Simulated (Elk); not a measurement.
Crystal: CdAs2.

```
Cd As
1.0
    -4.01906    4.01906    2.36282
     4.01906   -4.01906    2.36282
     4.01906    4.01906   -2.36282
Cd As
2 4
Direct
  0.00000 0.00000 0.00000
  0.75000 0.25000 0.50000
  0.43671 0.62500 0.31171
  0.87500 0.68671 0.31171
  0.31329 0.12500 0.68829
  0.37500 0.56329 0.68829
```

The cell is a database's computed one.

Base run:

- Program: Elk 11.2.3 (patched build)
- Functional: LDA
- Potentials or basis: APW+lo
- rgkmax: 8
- k mesh: 7 × 7 × 7
- Occupations: fermi-dirac, width 0.05 eV
- Spin: no spin polarisation

Its results: band gap on the k mesh 0.16 eV, indirect (least direct gap 0.96 eV).

The run is repeated on the same cell with these changes: functional from LDA to TB-mBJ. What comes out?

Band gap on the k mesh 0.98 eV, indirect (least direct gap 1.68 eV).

Caveats: some core charge leaks from the spheres; this is a model potential without an energy functional, so only levels have meaning (some runs).

A k mesh can miss the band edges.

Wall time of the runs with 6 atoms in the input: LDA band structure, 3.6 min; TB-mBJ band structure, 16 min. They ran on 8 threads of Arm Neoverse V2. Launch command: `OMP_NUM_THREADS=8 elk`. This isn't a like-for-like benchmark. The hosts were shared with other jobs, which can slow a run.
